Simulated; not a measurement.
HgTe: the gap under strain

HgTe, P3_121, a = 4.675 Å, c = 10.386 Å. This isn't the usual stable structure of the compound. The program: r2SCAN, PAW, 500 eV, Γ-centred 6×6×4 mesh on 6 atoms, Gaussian smearing 0.02 eV; no spin polarisation. Series: biaxial strain in the a-b plane, c and atoms relaxed; x is the strain in per cent. The gap is sought over the whole zone.

| x (%) | gap y (eV) |
| --- | --- |
| -3.0 | 0.718 |
| -2.0 | 0.816 |
| -1.0 | 0.889 |
| 0.0 | 0.960 |
| 1.0 | 1.045 |
| 2.0 | ? |
| 3.0 | 1.215 |

Fit y = E0 + c1 x + c2 x² to the other rows, give the deformation potential for this strain, and predict the missing gap.

Least squares on the rows shown. y = 0.9665 + 0.08126 x + 0.0002738 x². The deformation potential is 100 c1 = 8.13 eV per unit strain. With a term in x³ added, the coefficient of x becomes 0.07385, 9 % less, which shows how far this figure hangs on the form. At x = 2.0 the fit asked for gives 1.130 eV. The run gave 1.131 eV, so the fit is 0.001 eV too low, within the rms miss on the fitted rows (0.006 eV). Note that a band edge changes its point in the zone among the fitted rows.

Spin-orbit coupling is left out, which matters for the bands of heavy elements. Semilocal functionals give gaps under the measured ones; changes of the gap mostly carry over better.

Cost: 14 of the runs behind this (inputs of 6 atoms) needed 46 s to 3.4 min of wall time each (median 77 s), on one thread of AMD EPYC 9R45 (Zen 5) or Arm Neoverse V2. Among them: r2SCAN single point, 46 s; r2SCAN cell relaxation (6 runs), 92 s to 1.9 min each. This isn't a like-for-like benchmark. The hosts were shared with other jobs. The program was a development build.
